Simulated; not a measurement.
CuF2, 6 atoms in the cell. Symmetry: P2_1/c, No. 14, monoclinic system. Conventional cell: a = 3.320 Å, b = 4.540 Å, c = 5.343 Å, α = 90.00°, β = 121.44°, γ = 90.00°. Cu (site symmetry -1) is surrounded by 4 F at 1.91 to 1.93 Å. F (site symmetry 1) has 2 Cu at 1.91 to 1.93 Å as nearest neighbours. 

* Program: an electronic-structure code
* Task: band structure
* Functional: r2SCAN
* Potentials or basis: built-in PAW
* Cutoff: 500 eV (not typed: the program's choice for these potentials)
* k mesh: 9 × 6 × 6
* Occupations: fermi-dirac, width 0.05 eV
* Spin: no spin polarisation
* Path: [["G", "Y", "H", "C", "E", "M1", "A", "X", "H1"], ["M", "D", "Z"], ["Y", "D"]]
* Points for each segment of the path: 14

Potentials or basis: built-in PAW.

Command:

```console
$ dft run input.yaml --threads 2 --pin off --max-ram 5632MiB --backend cpu --events-out ev --progress --plain --runs-dir out
```

Hardware: 2 threads of AMD EPYC 9R45 96-Core Processor (Zen 5), on a shared host.

Problem. How long does it take, and how much memory?

Solution. Run time: 11 s on 2 threads of AMD EPYC 9R45 96-Core Processor (Zen 5), on a shared host, peak memory 0.87 GiB. Counts: scf iterations 8, plane waves 1755, k points 112, bands 48.
